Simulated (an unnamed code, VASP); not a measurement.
## Cr in VASP and in the unnamed code

```xyz
1
Lattice="-1.3948 1.3948 1.3948 1.3948 -1.3948 1.3948 1.3948 1.3948 -1.3948" Properties=species:S:1:pos:R:3 pbc="T T T"
Cr    0.0000    0.0000    0.0000
```

Alike in both runs: task single point; functional PBE; k mesh 20 × 20 × 20; occupations gaussian, width 0.1 eV; no spin polarisation.

|  | VASP | unnamed code |
| --- | --- | --- |
| version | VASP 6.6.1 | unnamed code |
| potentials or method | VASP PAW PBE potentials, release 64 (Cr_pv) | scalar-relativistic, plane waves, PAW |
| plane-wave cutoff (eV) | 520 | 420 |
| valence electrons in the cell | 12 | 14 |

|  | VASP | unnamed code | unnamed code less VASP |
| --- | --- | --- | --- |
| gap on the k mesh at the Fermi level (eV) | none | none | - |
| pressure (GPa) | 17.7 | 18.2 | +0.53 |

A gap of «none» marks a metal or a gap that the smearing closes. The two sets of potentials don't hold the same shells in valence.

Caveats: so large a pressure means that the cell lies far from this level's equilibrium, or that cutoff or potentials fall short (VASP); the run has no spin polarisation. Spin polarisation is off, so any magnetic state and its effect on volume and gap are missing.

Run times:

- unnamed code: 1.6 s of wall time on 1 thread of an Arm Neoverse V2, started by `dft run input.yaml --threads 1 --pin off --max-ram 2560MiB --backend cpu --events-out ev --progress --plain --runs-dir out`.

Each run was timed once on a shared host, so it is rough. A run may also have computed things that aren't shown. The unnamed code was a development build.
